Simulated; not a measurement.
Computed with DFT PBE, scalar-relativistic, plane waves, PAW. All cells share a 420 eV cutoff and Γ-centred k meshes spaced about 0.3 Å⁻¹ or finer (0.25 for metals, 2π included). No spin polarisation in the final relaxations.

All energies are static (0 K, no zero-point motion). All come from trial cells, and lower structures may exist.

Question: These unrelaxed guesses for BaZrO3 are each relaxed within their symmetry. Order them by the energy at which they end, lowest first.
A.

Space group P-3 (No. 147). a = 5.314 Å, b = 5.314 Å, c = 8.118 Å, α = 90.00°, β = 90.00°, γ = 120.00°
```json
{"atom": "Ba", "site": "2c", "symmetry": "3..", "x": "0.0000", "y": "0.0000", "z": "0.7912"}
{"atom": "Zr", "site": "2d", "symmetry": "3..", "x": "0.3333", "y": "0.6667", "z": "0.2406"}
{"atom": "O", "site": "6g", "symmetry": "1", "x": "0.2584", "y": "0.1872", "z": "0.5929"}
```

B.

Space group Cmcm (No. 63). a = 4.115 Å, b = 12.364 Å, c = 5.164 Å, α = 90.00°, β = 90.00°, γ = 90.00°
```csv
atom,site,symmetry,x,y,z
Ba,4c,m2m,0.0000,0.8678,0.2500
Zr,4c,m2m,0.5000,0.9242,0.7500
O,4c,m2m,0.0000,0.9255,0.7500
O,8f,m..,0.5000,0.8114,0.4966
```

C.

Space group Pmma (No. 51). a = 5.925 Å, b = 4.205 Å, c = 5.913 Å, α = 90.00°, β = 90.00°, γ = 90.00°
```
atom  site  symmetry       x       y       z
  Ba    2f       mm2  0.2500  0.5000  0.2443
  Zr    2e       mm2  0.7500  0.0000  0.2506
   O    2a     .2/m. 0.0000  0.0000  0.0000
   O    2c     .2/m. 0.5000  0.0000  0.5000
   O    2f       mm2  0.7500  0.5000  0.2472
```

Answer: C (ends in Pm-3m, cubic perovskite type, 0 meV/atom), B (ends in Cmcm, 201 meV/atom), A (ends in P-31m, 245 meV/atom).

No dispersion correction is applied, so the spacing and binding between layers, chains or molecules are poorly described (P-31m), and this can change margins and order among such cells. The Pm-3m cell has imaginary phonons, to 52i cm⁻¹. Without a clear test, and held by symmetry: Cmcm and P-31m. The Pm-3m cell has the structure into which a cell as deposited in COD relaxes. Some candidate types were left out of the draw beforehand, so a known form may be missing.

Cost: 8 of the runs behind this (inputs of 5 to 10 atoms; 1 unconverged or failed) lasted 8.6 s to 2.4 min of wall time each (median 40 s), on one thread of Intel Xeon at 2.7 GHz. Launch command: `dft run input.yaml --threads 1 --pin off --max-ram 2560MiB --backend cpu --events-out ev --progress --plain --runs-dir out`. The hosts were shared, so the times are rough. The program was a development build.
